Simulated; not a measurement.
A 3-atom cell of BaO2 (I4/mmm) from a materials database, relaxed with r2SCAN in a PAW code: the symmetry is I4/mmm (No. 139, tetragonal); a = 3.810 Å, c = 6.856 Å in the conventional setting, 16.59 Å³ an atom. Ba has 10 O at 2.69–2.79 Å; O has 1 O at 1.48 Å and 5 Ba at 2.69–2.79 Å. The primitive cell holds 3 atoms in 49.77 Å³. Non-magnetic throughout; all numbers are computed.

Computed values: PBE gives a gap of 2.27 eV and PBE0 (25 % exact exchange) 4.57 eV; one over PBE's mean ε∞ is 0.281. r2SCAN gives 2.69 eV and r2SCAN0 (25 %) 4.85 eV. HSE06+SOC (6×6×6) gives a least gap of 3.80 eV, direct. PBEsol's static dielectric constant, on its own cell and averaged over directions, is 16.2.

**What is the density?** The cell holds 1 Ba, 2 O: M = 1×137.327 + 2×15.999 = 169.32 u in V = 49.77 Å³. ρ = 1.66054 × M/V = 1.66054 × 169.32/49.77 = 5.649 g/cm³, for the static r2SCAN lattice.

**Taking the gap as linear in the share of unscreened exchange, estimate the gap of the hybrid whose share is 1/ε∞.** The slope is (4.57 − 2.27)/0.25 = 9.20 eV per unit share, so E_g ≈ 2.27 + 9.20 × 0.281 = 4.86 eV. The run with that share gives 4.86 eV (6×6×6 mesh), 0.00 eV from the straight line.

**Interpolate to r2SCANh, with 10 % exact exchange.** 2.69 + (4.85 − 2.69) × 0.10/0.25 = 3.55 eV; the run gives 3.55 eV (0.00 eV against the interpolation).

**At what wavelength does absorption set in by HSE06+SOC, excitons left aside?** λ = 1239.84 eV nm/E: 326 nm for the least gap. That lies in the ultraviolet, so by this gap the crystal is transparent to visible light.

**As a gate dielectric 5 nm thick, what equivalent oxide thickness and capacitance would it have, with 3.9 for amorphous SiO₂?** EOT = t × 3.9/κ = 5 × 3.9/16.2 = 1.20 nm; C/A = ε₀κ/t = 8.854 × 16.2/5 = 28.7 fF/µm². This takes the ideal crystal's mean κ, without interface layers; the tensor is anisotropic (14.9, 16.8, 16.8), so an oriented film differs.

Only the levels marked +SOC include spin-orbit coupling.

The meshes of the hybrids are coarse, so their gaps aren't converged to the digits shown.

Run times: 13 timed runs behind this took 4.7 s to 12 min of wall time each (median 51 s), on 2 threads of Arm Neoverse N1. Among them: PBE band structure (3 atoms), 6 s; PBE relaxation (3 atoms), 18 s; PBEsol relaxation (3 atoms), 21 s; PBEsol phonon run, 84 s; PBE0 single point (3 atoms), 2.6 min; r2SCAN0 single point (3 atoms), 3.4 min. Launch command: `dft run input.yaml --threads 2 --pin off --max-ram 2211MiB --backend cpu --events-out ev --progress --plain --runs-dir out`. Each time covers all that its run computed. The hosts were shared, and the program was a development build.
